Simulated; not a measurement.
# MnPt3 (Pm-3m): equation of state

An exercise on one series of results from a longer session: the logs are not shown, and one member is left open.

Method: DFT PBE, scalar-relativistic, plane waves, PAW.

These runs use a low cutoff (300 eV) and a coarse mesh on purpose, to show what cheap settings give: their numbers aren't properties of the material.

### The starting structure

It takes space group Pm-3m (No. 221, cubic). The conventional cell has a = 3.930 Å, b = 3.930 Å, c = 3.930 Å, α = 90.00°, β = 90.00°, γ = 90.00°. Around Mn (site symmetry m-3m) lie 12 Pt at 2.78 Å. Around Pt (site symmetry 4/mmm) lie 4 Mn at 2.78 Å and 8 Pt at 2.78 Å.

Structure file:

```xyz
4
Lattice="3.9305 0.0000 0.0000 0.0000 3.9305 0.0000 0.0000 0.0000 3.9305" Properties=species:S:1:pos:R:3 pbc="T T T"
Mn    0.0000    0.0000    0.0000
Pt    0.0000    1.9652    1.9652
Pt    1.9652    0.0000    1.9652
Pt    1.9652    1.9652    0.0000
```

This cell comes from an earlier session at PBE: 15.180 Å³/atom at 0.02 GPa, on a 4×4×4 mesh.

Volume factors to run: 0.980, 1.020, 0.960, 1.040.

The first run:

Input file input.yaml:

```yaml
crystal:
  lattice:
    - [3.9041013273, 0.0, 0.0]
    - [0.0, 3.9041013273, 0.0]
    - [0.0, 0.0, 3.9041013273]
  atoms:
    - { symbol: Mn, position: [0.0, 0.0, 0.0], spin: 4.32 }
    - { symbol: Pt, position: [0.0, 0.5, 0.5] }
    - { symbol: Pt, position: [0.5, 0.0, 0.5] }
    - { symbol: Pt, position: [0.5, 0.5, 0.0] }
basis:
  ecutwfc: 300
  ecutrho_ratio: 4
kpoints:
  mp_grid: { grid: [4, 4, 4] }
hamiltonian:
  xc: pbe
scf:
  occupations: { method: gaussian, width: 0.05 }
output:
  forces: true
  stress: true
  eigenvalues: true
  populations: true
magnetization:
  spin_polarized: true
```

Launch:

```sh
> dft run input.yaml --threads 1 --pin off --max-ram 2560MiB --backend cpu --events-out ev --progress --plain --runs-dir out
```

Steps of the session up to this table: Volume × 0.980; Volume × 1.020; Scaling the volume by 0.960; Volume × 1.040.

One table of the session follows, with a row left open; its other results are not shown here.

It belongs to the step «The fit». 

| volume (Å³/atom) | energy (meV/atom) | pressure (GPa) | moment of atom 1 (μB) |
| --- | --- | --- | --- |
| 14.573 | 22.13 | 8.23 | 3.69 |
| 14.877 | ? | ? | ? |
| 15.180 | 0.00 | 0.02 | 3.92 |
| 15.484 | 7.17 | -3.80 | 3.99 |
| 15.787 | 14.05 | -7.29 | 4.02 |

**Question.** Estimate the row for volume (Å³/atom) = 14.877.

Worked estimate for «energy (meV/atom)». A straight line through the neighbours (14.573, 22.13) and (15.180, 0.00) gives 22.13 + (0.00 − 22.13) × (14.877 − 14.573) / (15.180 − 14.573) = 11.05; a parabola fitted to 3 rows on both sides gives 4.98.

As computed: energy (meV/atom): 4.23; pressure (GPa): 3.08; moment of atom 1 (μB): 3.75. In «energy (meV/atom)» the line misses by +6.82 and the parabola by +0.75.

Caveats from the session: Warnings in the runs' records: cutoff below recommended, stability check not made.

Time and hardware: 5 of the runs behind this (inputs of 4 atoms) took 7.1 to 56 s of wall time each (median 7.5 s), on one thread of Arm Neoverse N1. The hosts were shared with other jobs. The program was a development build.
